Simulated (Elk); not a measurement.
# Compton profiles of Y (P6_3/mmc)

```
Y
1.0
     3.64740    0.00000    0.00000
    -1.82370    3.15874    0.00000
     0.00000    0.00000    5.73060
Y
2
Direct
  0.33333 0.66667 0.25000
  0.66667 0.33333 0.75000
```

Conventional cell: a = 3.647 Å, b = 3.647 Å, c = 5.731 Å, α = 90.00°, β = 90.00°, γ = 120.00°. Y (atom 1) is surrounded by 12 Y at 3.56 to 3.65 Å.

Unless marked otherwise, the numbers come from PBEsol, all-electron APW+lo in Elk 11.2.3 with local patches, scalar-relativistic. k mesh 8×8×6, Fermi-Dirac smearing of 0.027 eV, RKmax 7.5. Cell and positions are as listed in the database, not relaxed.

The momentum density of the 22 electrons in bands (cores left out) is summed up to 8 bohr⁻¹ and integrated over planes: J(p) = ∬ ρ(p) d²p⊥, in electrons a cell per bohr⁻¹, impulse approximation, no correlation correction.

What are the directional profiles (Cartesian directions)?

| p (bohr⁻¹) | J[x] | J[y] | J[z] |
| --- | --- | --- | --- |
| 0.00 | 10.607 | 11.161 | 12.110 |
| 0.25 | 10.552 | 10.321 | 9.667 |
| 0.50 | 8.696 | 8.351 | 8.428 |
| 0.75 | 5.866 | 6.097 | 6.273 |
| 1.00 | 4.167 | 4.229 | 4.237 |
| 1.25 | 2.729 | 2.684 | 2.720 |
| 1.50 | 1.714 | 1.700 | 1.652 |
| 1.75 | 1.016 | 1.052 | 1.067 |
| 2.00 | 0.653 | 0.652 | 0.628 |
| 2.25 | 0.427 | 0.418 | 0.424 |
| 2.50 | 0.303 | 0.304 | 0.305 |
| 2.75 | 0.245 | 0.248 | 0.248 |
| 3.00 | 0.219 | 0.218 | 0.219 |
| 3.25 | 0.199 | 0.198 | 0.197 |
| 3.50 | 0.179 | 0.181 | 0.181 |
| 3.75 | 0.163 | 0.162 | 0.161 |
| 4.00 | 0.144 | 0.144 | 0.144 |

How many electrons have |p| along the first direction under 4 bohr⁻¹?

Twice the area under J[x] is 21.25 (the cutoff trims the planes, and the coarse grid in p adds an error of a per cent or so) of 22; the rest lies at higher momentum, in the tails that orthogonality to the cores and any tightly bound shells give, or beyond the cutoff.

Keep in mind: this read-out of Elk was held against a second program or published values on a few crystals only; anisotropy of a metal carries mesh noise.

Timing: the Elk run behind this (2 atoms in its input, one SCF iteration) needed 1.9 min on one thread of Arm Neoverse V1. Command: `OMP_NUM_THREADS=1 elk`. The host was shared with other jobs, which can slow a run.
